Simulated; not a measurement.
Input and command of a calculation (plane waves; scalar-relativistic PAW potentials unless the input names others):

```yaml
crystal:
  lattice:
    - [0.0, 3.3435, 3.3435]
    - [3.3435, 0.0, 3.3435]
    - [3.3435, 3.3435, 0.0]
  atoms:
    - { symbol: Li, position: [0.5, 0.5, 0.5] }
    - { symbol: Li, position: [0.25, 0.25, 0.25] }
    - { symbol: Li, position: [0.7488604755, 0.7410034395, 0.7501914162] }
    - { symbol: Pb, position: [0.0, 0.0, 0.0] }
basis:
  ecutwfc: 420
kpoints:
  mp_grid: { grid: [10, 10, 10] }
hamiltonian:
  xc: pbe
  dispersion: d3bj
scf:
  occupations: { method: gaussian, width: 0.1 }
output:
  forces: true
  eigenvalues: true
  stress: true
```

```bash
dft run input.yaml --threads 1 --pin off --max-ram 1331MiB --backend cpu --events-out ev --progress --plain --runs-dir out
```

Abridged log:
```
Pseudopotentials: kind: paw
Pseudopotential: Li, paw, valence charge 3, recommended cutoff 420 eV (normal)
Pseudopotential: Pb, paw, valence charge 14, recommended cutoff 420 eV (normal)
Functional definition: PBE
Crystal: 4 atoms, lattice volume = 74.754 Å³
Basis set: ecut = 420 eV, 1459 PW (Γ), exchange–correlation on 64×64×64 points (8 copies of the dense FFT grid, shifted against one another)
Bands: 16, of which v1, the nominal top of the filled ones, is band 12 counted from 1 (11 counted from 0)
Symmetry: 1 space group operations
Space group: P1 (ITA 1), of the structure as read, at distance tolerance 4.2e-5 Å
k-points: 504 of 1000 (time reversal used)
Initial density: superposition of atomic densities (neutral atoms: chi_scale 0, normalization atom), corrected by the library's trained network
Initial wavefunctions: pseudopotential atomic-orbital guess
Functional: x = pbe(κ = 0.804, μ = 0.21951497), c = pbe(β = 0.06672455)
SCF iter   1: F=—  HF=-12522.873869 eV  |F-HF|=—  |Δ(HF+E_count)|=         —  Δρ=8.86e-4  dr2=4.80e-4  ethr=1.77e-3  ⟨swp⟩=5.9  Hψ=40926  notcnv=0
SCF iter   2: F=—  HF=-12522.872803 eV  |F-HF|=—  |Δ(HF+E_count)|=   1.07e-3  Δρ=5.93e-4  dr2=4.83e-4  ethr=2.09e-6  ⟨swp⟩=2.0  Hψ=16309  notcnv=0
SCF iter   3: F=—  HF=-12522.872757 eV  |F-HF|=—  |Δ(HF+E_count)|=   4.53e-5  Δρ=3.77e-4  dr2=2.32e-4  ethr=2.09e-6  ⟨swp⟩=1.0  Hψ=7963  notcnv=0
SCF iter   4: F=—  HF=-12522.872706 eV  |F-HF|=—  |Δ(HF+E_count)|=   5.19e-5  Δρ=6.46e-5  dr2=3.99e-6  ethr=1.01e-6  ⟨swp⟩=2.0  Hψ=9702  notcnv=0
SCF iter   5: F=—  HF=-12522.872703 eV  |F-HF|=—  |Δ(HF+E_count)|=   2.28e-6  Δρ=1.94e-5  dr2=5.11e-7  ethr=1.73e-8  ⟨swp⟩=2.6  Hψ=11902  notcnv=0
SCF iter   6: F=-12522.872703 eV  HF=-12522.872703 eV  |F-HF|=3.76e-8  |Δ(HF+E_count)|=   1.05e-7  Δρ=6.35e-6  dr2=6.40e-8  ethr=4.35e-10  ⟨swp⟩=6.2  Hψ=34385  notcnv=0
SCF 1 converged in 6 iterations: F = -12522.872703 eV  dr2 = 6.40e-8
SCF converged after 6 iterations
Free energy (F): -12522.872703 eV
Harris-Foulkes:  -12522.872703 eV  (|F-HF|=3.76e-8)
Internal energy: -12522.866237 eV  (E = F + TS)
E sigma→0 (E₀):  -12522.869470 eV
Entropy (-TS):   -0.006466 eV (-1.617 meV/atom)
Fermi energy:    5.370104 eV
  E_disp       = -1.082703  (pairwise vdW)
--- Forces (eV/Å), atoms counted from 1 ---
  atom   1  Li    -0.01868101    -0.00339245    -0.02145347
  atom   2  Li    -0.00047236    -0.00001230    -0.00055246
  atom   3  Li     0.06303823     0.00465256     0.07260088
  atom   4  Pb    -0.04388845    -0.00124808    -0.05059920
--- Stress (GPa, compression-positive) ---
       -2.212977      -0.046537       0.006529
       -0.046537      -2.210737      -0.040201
        0.006529      -0.040201      -2.213705
  P = ⅓ Tr σ = -2.2125 GPa (-22.125 kbar)
```

Apart from outputs and empty bands, the input differs from a reference run on usual settings in hamiltonian.dispersion: not typed → "d3bj". The reference, at the same geometry (not necessarily relaxed), gave pressure 0.13 GPa, largest force 0.096 eV/Å, no gap on the mesh. This run converged in 6 SCF iterations (reference: 6) with an energy at zero smearing 271 meV/atom below the reference's (the Hamiltonian itself differs), pressure -2.21 GPa, largest force 0.096 eV/Å, no gap on the mesh.

Timing: of two timed runs behind this (inputs of 4 atoms), the shorter took 70 s of wall time and the longer 71 s, on one thread (processor not recorded). Among them: PBE single point, 71 s. The program was a development build.
